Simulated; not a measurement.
# TiSi: a hydrostatic pressure series

An exercise on one series of results from a longer session: the logs are not shown, and one member is left open.

Computed with an electronic-structure code (DFT r2SCAN, scalar-relativistic, plane waves, PAW, unless a step's input says otherwise).

2 further runs of the same task are left out: 2 set aside as unsound or not needed.

### The starting structure

Symmetry: Cmmm, No. 65, orthorhombic system. Conventional cell: a = 3.626 Å, b = 4.168 Å, c = 3.808 Å, α = 90.00°, β = 90.00°, γ = 90.00°. Around Ti (site symmetry mmm) lie 8 Si at 2.63 to 2.82 Å and 4 Ti at 2.76 Å. Si (site symmetry mmm) is surrounded by 8 Ti at 2.63 to 2.82 Å and 4 Si at 2.76 Å.

Structure file:

```cif
data_structure
_symmetry_space_group_name_H-M 'Cmmm'
_symmetry_Int_Tables_number 65
_cell_length_a 3.6265
_cell_length_b 4.1679
_cell_length_c 3.8077
_cell_angle_alpha 90.000
_cell_angle_beta 90.000
_cell_angle_gamma 90.000
_cell_volume 57.55
loop_
_atom_site_label
_atom_site_type_symbol
_atom_site_symmetry_multiplicity
_atom_site_Wyckoff_symbol
_atom_site_fract_x
_atom_site_fract_y
_atom_site_fract_z
_atom_site_occupancy
Ti1 Ti 2 b 0.00000 0.50000 0.00000 1
Si1 Si 2 d 0.00000 0.00000 0.50000 1
```

This cell was relaxed beforehand with the same method: volume 14.39 Å³/atom, gap on the mesh none (metal).

Set-up of the first run:

Input file input.yaml:

```yaml
crystal:
  lattice:
    - [3.6500302937, 0.0, 0.0]
    - [0.0, 7.6648911653, 0.0]
    - [0.0, 0.0, 4.1948985565]
  atoms:
    - { symbol: Ti, position: [0.0, 0.5, 0.0507583609] }
    - { symbol: Ti, position: [0.5, 0.5, 0.5507531654] }
    - { symbol: Ti, position: [0.5, 0.0, 0.550749358] }
    - { symbol: Ti, position: [0.0, 0.0, 0.0507548577] }
    - { symbol: Si, position: [0.0, 0.7500018709, 0.5507458242] }
    - { symbol: Si, position: [0.0, 0.2499981291, 0.5507458242] }
    - { symbol: Si, position: [0.5, 0.2500038708, 0.0507463049] }
    - { symbol: Si, position: [0.5, 0.7499961292, 0.0507463049] }
basis:
  ecutwfc: 500
kpoints:
  mp_grid: { grid: [10, 6, 10] }
hamiltonian:
  xc: r2scan
scf:
  occupations: { method: gaussian, width: 0.1 }
output:
  forces: true
  stress: true
  eigenvalues: true
relax:
  adjacent_minimum: "off"
  f_tol: 0.008
  max_steps: 50
  cell: { stress_tol: 0.08, p_target: -2.0 }
```

Started as:

```
$ dft run input.yaml --threads 2 --pin off --max-ram 5120MiB --backend cpu --events-out ev --progress --plain --runs-dir out
```

Among the steps run: -2 GPa; Target pressure 2 GPa; Target pressure 5 GPa; 10 GPa; 20 GPa.

One table of the session follows, with a row left open; its other results are not shown here.

It belongs to the step «Volume, cell and gap against pressure». Lengths are those of the vectors of the cell that was run:

```
P (GPa)  V (Å³/atom)  a (Å)  b (Å)  c (Å)  ΔH (eV/atom)
     -2        14.63  3.634  7.631  4.222        -0.181
      0        14.39  3.626  7.615  4.168         0.000
      2            ?      ?      ?      ?             ?
      5        13.88  3.617  7.571  4.056         0.441
     10        13.47  3.597  7.528  3.980         0.867
     20        12.80  3.552  7.449  3.871         1.686
```

Estimate the missing values for P (GPa) = 2.

Worked estimate for «V (Å³/atom)». A straight line through the neighbours (0, 14.39) and (5, 13.88) gives 14.39 + (13.88 − 14.39) × (2 − 0) / (5 − 0) = 14.19; a parabola fitted to 4 rows on both sides gives 14.17.

The run gave: V (Å³/atom): 14.17; a (Å): 3.624; b (Å): 7.598; c (Å): 4.117; ΔH (eV/atom): 0.178. In «V (Å³/atom)» the line misses by +0.02 and the parabola by 0.00.

ΔH is E + PV over the energy at zero pressure; a, b and c are the vectors of the computed cell. 

To keep in mind: Warnings in the runs' records: structure snapped to symmetry.

Run times: 5 of the runs behind this (inputs of 8 atoms) took 2.3 to 3.7 min of wall time each (median 2.6 min), on 2 threads of virtual AMD Turin (Zen 5). The hosts were shared with other jobs. The program was a development build.
